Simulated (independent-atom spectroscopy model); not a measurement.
k-ratios are calculated against notional pure-element standards by Monte Carlo with 8000 tracks; absorption is included, secondary fluorescence is not, and H to Be give no line.

Question: At 15 keV and take-off angle 40° a compound of density 8.043 g/cm³ gives the k-ratios Ce Lα 0.158, In Lα 0.730, Co Kα 0.0826. It holds only these elements. What is its simplest formula?

Answer: The composition follows by iterating the matrix correction: CeIn₅Co, with mass fractions Ce 18.1 %, In 74.3 %, Co 7.6 %. The matrix corrections, mass fraction over k-ratio, are Ce 1.15, In 1.02, Co 0.92; the escaping fractions of the generated X-rays are Ce 0.86, In 0.88, Co 0.93.

Run: 0.67 s of CPU time on 1 thread of Intel(R) Xeon(R) Processor @ 2.60GHz (shared host), peak memory 0.87 GiB. The time includes the standards where they had not yet been cached.
